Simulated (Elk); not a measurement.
# SnTe (Fm-3m) in Elk: a series of runs, part 2 of 2

Elk 11.2.3 (patched build).

**5. Against experiment**

Step 2. A measured gap of SnTe is 0.18 eV (direct; 300 K; a printed reference work, textbook); the calculated 0.14 eV misses it by -0.04 eV. Spin-orbit coupling on Sn, Te is left out. The value is that of PBEsol, without temperature or zero-point motion. Semilocal functionals fall short of measured gaps as a rule.

Step 3. Against the measured gap of SnTe, 0.18 eV (direct; 300 K; a printed reference work, textbook), the calculated 0.11 eV is off by -0.07 eV. Spin-orbit coupling on Sn, Te is left out. The value is that of LDA, without temperature or zero-point motion. Semilocal functionals fall short of measured gaps as a rule.

Step 4. Measured gap of SnTe: 0.18 eV (direct; 300 K; a printed reference work, textbook). This calculation gives 0.13 eV (-0.05 eV). Spin-orbit coupling on Sn, Te is left out. The value is that of TB-mBJ, without temperature or zero-point motion.

Timing: the TB-mBJ band structure behind this (2 atoms in its input) needed 80 s (wall time) on 4 threads of Intel Xeon Platinum 8375C (Ice Lake). Command: `OMP_NUM_THREADS=4 elk`. The host was shared, so the time is rough.
